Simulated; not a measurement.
## How far is PAW off for TlSbTe2?

```xyz
4
Lattice="2.2125 1.2774 7.7677 -2.2125 1.2774 7.7677 0.0000 -2.5548 7.7677" Properties=species:S:1:pos:R:3 pbc="T T T"
Tl    0.0000    0.0000    0.0000
Sb    0.0000    0.0000   11.6515
Te    0.0000    0.0000    5.6626
Te    0.0000    0.0000   17.6404
```

Atoms are numbered in the order listed.

Conventional cell: a = 4.425 Å, b = 4.425 Å, c = 23.303 Å, α = 90.00°, β = 90.00°, γ = 120.00°. Around Tl (atom 1) lie 6 Te at 3.31 Å. Sb (atom 2) has 6 Te at 3.11 Å as nearest neighbours. Te (atom 3) is surrounded by 3 Sb at 3.11 Å and 3 Tl at 3.31 Å.

The cell is COD entry 2310909, as deposited and not checked against the literature; nothing was relaxed.

No spin–orbit coupling, which matters for the heavy atoms here.

Methods: DFT, PBEsol, PAW with the program's default frozen-core files, scalar-relativistic; DFT, PBEsol, all-electron PAW with datasets made for the crystal, scalar-relativistic; DFT, PBEsol, all-electron LAPW, scalar-relativistic.

For PAW: a Γ-centred 9×9×9 k mesh, Fermi–Dirac smearing of 0.05 eV, cutoff 420 eV, no spin polarisation; the PAW files were made with PBE, and the program remakes their frozen cores for this functional. The crystal-made all-electron datasets (AE datasets) take a cutoff of 240 eV at this cell. LAPW targets a basis error of 1 meV/atom. The runs share mesh, smearing and spin set-up. Plane-wave (PAW) pressures include the program's estimate of the Pulay term.

Stress and pressure are positive in compression.

Levels count from the top of the valence band.

| quantity | PAW | AE datasets | LAPW |
| --- | --- | --- | --- |
| pressure (GPa) | -1.11 | -1.10 | -1.09 |
| stress xx (GPa) | -0.90 | -0.89 | -0.89 |
| stress zz (GPa) | -1.52 | -1.51 | -1.50 |
| force on Te3, z (eV/Å) | -0.308 | -0.306 | -0.307 |
| band gap (eV) | 0.031 | 0.034 | 0.034 |
| highest filled level at L (eV) | -2.056 | -2.056 | -2.056 |
| lowest empty level at L (eV) | 2.073 | 2.073 | 2.074 |
| highest filled level at F (eV) | -0.367 | -0.365 | -0.364 |
| lowest empty level at F (eV) | 0.055 | 0.055 | 0.055 |
| highest filled level at H0 (eV) | -1.580 | -1.579 | -1.579 |
| lowest empty level at H0 (eV) | 1.438 | 1.438 | 1.438 |

PAW's pressure differs from the LAPW value by about 0.01 GPa or less. Datasets made for the crystal and LAPW share parts of one code, so their agreement isn't an independent check.

Time and hardware: 3 timed runs behind this (inputs of 4 atoms) took 54 s to 2 min of wall time each, on one thread of AMD EPYC 7R43 (Zen 3). Launch command: `dft run input.yaml --threads 1 --pin off --max-ram 4096MiB --backend cpu --events-out ev --progress --plain --runs-dir out`. The hosts were shared, and the program was a development build.
